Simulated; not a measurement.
TaNi3: the effect of functional

The system is TaNi3.

```
CELL_PARAMETERS angstrom
-1.81350 1.81350 3.72750
1.81350 -1.81350 3.72750
1.81350 1.81350 -3.72750
ATOMIC_POSITIONS crystal
Ta 0.00000 0.00000 0.00000
Ni 0.50000 0.50000 0.00000
Ni 0.25000 0.75000 0.50000
Ni 0.75000 0.25000 0.50000
```

Alike in all runs:

```yaml
Program: an electronic-structure code
Task: band structure
Potentials_or_basis: all-electron LAPW, scalar-relativistic
Cutoff: 293 eV (chosen from the basis error)
Basis_error_allowed: 0.002 eV/atom
k_mesh: 10 × 10 × 10
Occupations: fermi-dirac, width 0.05 eV
Spin: collinear spin, ferromagnetic start
Starting_moments: "[0.0, 1.0, 1.0, 1.0] μB"
```

Q: One run gave: pressure -13.6 GPa. Which functional did it use?
A. LDA
B. PBEsol
C. r2SCAN

A: A.

| functional | pressure (GPa) |
| --- | --- |
| PBEsol | -6.7 |
| LDA | -13.6 |
| r2SCAN | -4.8 |

Caveats: the starting moments weren't kept.

Wall time of the runs with 4 atoms in the input: LDA band structure, 87 s; PBEsol band structure, 87 s; r2SCAN band structure, 2.1 min. They ran on 4 threads of Arm Neoverse V2. Each time covers all that its run computed. The hosts were shared, and the program was a development build.
